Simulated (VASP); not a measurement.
Crystal: ZrO2.

```
Zr O
1.0
     5.26000    0.00000    0.00000
     0.00000    5.06800    0.00000
     0.00000    0.00000    5.07700
Zr O
4 8
Direct
  0.53000 0.73300 0.25000
  0.47000 0.26700 0.75000
  0.03000 0.26700 0.25000
  0.97000 0.73300 0.75000
  0.72900 0.46300 0.50000
  0.27100 0.53700 0.00000
  0.22900 0.53700 0.50000
  0.77100 0.46300 0.00000
  0.86100 0.93200 0.39400
  0.13900 0.06800 0.89400
  0.36100 0.06800 0.39400
  0.63900 0.93200 0.89400
```

Measurements of this composition are mostly on another form, of space group No. 14.

Base run:

| Quantity | Value |
| --- | --- |
| Program | VASP 6.6.1 |
| Functional | revPBE |
| Potentials or basis | VASP PAW PBE potentials, release 64 (Zr_sv, O) |
| Cutoff | 520 eV |
| k mesh | 4 × 4 × 4 |
| Occupations | fermi-dirac, width 0.05 eV |
| Spin | no spin polarisation |

Its results: band gap on the k mesh 3.90 eV, indirect (least direct gap 4.03 eV); pressure 9.8 GPa; largest force 0.243 eV/Å.

Task: After a change of settings the same cell gave: band gap on the k mesh 3.91 eV, indirect (least direct gap 4.04 eV); pressure 13.7 GPa; largest force 0.262 eV/Å. Which change was it?
A. functional from revPBE to PBE
B. functional from revPBE to RPBE
C. functional from revPBE to LDA; potentials or basis from VASP PAW PBE potentials, release 64 (Zr_sv, O) to VASP PAW LDA potentials, release 64 (Zr_sv, O)
D. functional from revPBE to BLYP

Result: D.

Caveats: the PAW data sets were made with another functional, which shifts forces and pressure a little.

Timing: 6 timed runs behind this (inputs of 12 atoms) took 15 to 18 min of wall time each (median 16 min), on one MPI rank of Intel Xeon Platinum 8488C (Sapphire Rapids). For example: BLYP band structure, 15 min; RPBE band structure, 15 min; LDA band structure, 17 min; PBE band structure, 18 min; revPBE band structure, 18 min. Launch command: `mpirun -np 1 vasp_std > vasp.out`. Each time covers all that its run computed. The hosts were shared with other jobs, which can slow a run.
